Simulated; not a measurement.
# How much do the gradients of Ba4LaTiNb3O15 depend on the method?

Cell: a computed structure from the Materials Project (it need not be an observed phase).

Space group P3m1 (No. 156); a = 5.8112, c = 11.8468 Å, γ = 120.00°.

```
site  Wyckoff  site symmetry       x       y       z
 Ba1       1c            3m.  0.6667  0.3333  0.4253
 Ba2       1a            3m.  0.0000  0.0000  0.5748
 Ba3       1b            3m.  0.3333  0.6667  0.0021
 Ba4       1c            3m.  0.6667  0.3333  0.7950
  La       1a            3m.  0.0000  0.0000  0.2140
  Ti       1c            3m.  0.6667  0.3333  0.1057
 Nb7       1b            3m.  0.3333  0.6667  0.6840
 Nb8       1b            3m.  0.3333  0.6667  0.3074
 Nb9       1a            3m.  0.0000  0.0000  0.9018
 O10       3d            .m.  0.0027  0.5014  0.6104
 O13       3d            .m.  0.6759  0.8380  0.3763
 O16       3d            .m.  0.9946  0.4973  0.1929
 O19       3d            .m.  0.6707  0.8353  0.8089
 O22       3d            .m.  0.8359  0.1641  0.0081
```

One atom of each set is listed.

First run. Computed with an electronic-structure code: DFT, PBE, plane waves and PAW, scalar-relativistic, 420 eV cutoff, Γ-centred 5×5×2 k-points, Fermi–Dirac smearing 0.02 eV.

```csv
site,V_zz (10²¹ V/m²),η
Ba1,-2.20,0.00
Ba2,2.68,0.00
Ba3,-1.85,0.00
Ba4,-1.75,0.00
La,-9.90,0.00
Ti,1.93,0.00
Nb7,5.20,0.00
Nb8,11.05,0.00
Nb9,0.23,0.00
O10,-2.09,0.09
O13,-1.58,0.66
O16,-2.46,0.68
O19,1.75,0.09
O22,1.99,0.82
```

Second run. The same atoms and settings, except that the functional is r2SCAN and the cutoff is 500 eV.

Problem. Given the first result, estimate the second.

Solution. 

| site | V_zz | η | change of V_zz |
| --- | --- | --- | --- |
| Ba1 | -2.03 | 0.00 | +0.17 |
| Ba2 | 3.00 | 0.00 | +0.32 |
| Ba3 | -1.97 | 0.00 | -0.12 |
| Ba4 | -1.78 | 0.00 | -0.03 |
| La | -10.12 | 0.00 | -0.22 |
| Ti | 1.89 | 0.00 | -0.04 |
| Nb7 | 4.95 | 0.00 | -0.25 |
| Nb8 | 10.85 | 0.00 | -0.20 |
| Nb9 | 0.14 | 0.00 | -0.09 |
| O10 | -1.98 | 0.03 | +0.11 |
| O13 | -1.39 | 0.84 | +0.19 |
| O16 | -2.62 | 0.78 | -0.16 |
| O19 | 1.98 | 0.05 | +0.23 |
| O22 | 2.28 | 0.75 | +0.29 |

The largest change of V_zz is on Ba2, from 2.68 to 3.00. In per cent, |V_zz| changes by -8 to +12 on Ba, +2 on La, -2 on Ti, -5 to -2 on Nb, -12 to +14 on O (all sites that start above 0.5). Where |V_zz| stays above 0.1, η moves most on O13, from 0.66 to 0.84.

Without spin–orbit coupling (the program notes it for Ba, La and Nb) the gradients can shift by some per cent, and by up to a factor of two, as the program warns.
For the first run: The largest force is 0.7 eV/Å, so the atoms aren't at the calculated equilibrium and relaxing them would move these values.
For the second run: At this cell the r2SCAN pressure is -7 GPa, so with r2SCAN the cell would shrink if it were relaxed. The entry's cell may itself be off. The largest force is 1.0 eV/Å, so the atoms aren't at the calculated equilibrium and relaxing them would move these values.

Time and hardware: of two timed runs behind this (inputs of 24 atoms), the shorter took 76 s of wall time and the longer 2.4 min, on one thread of Arm Neoverse V2. Launch command: `dft run input.yaml --threads 1 --pin off --max-ram 2560MiB --backend cpu --events-out ev --progress --plain --runs-dir out`. The hosts were shared, so the times are rough. The program was a development build.
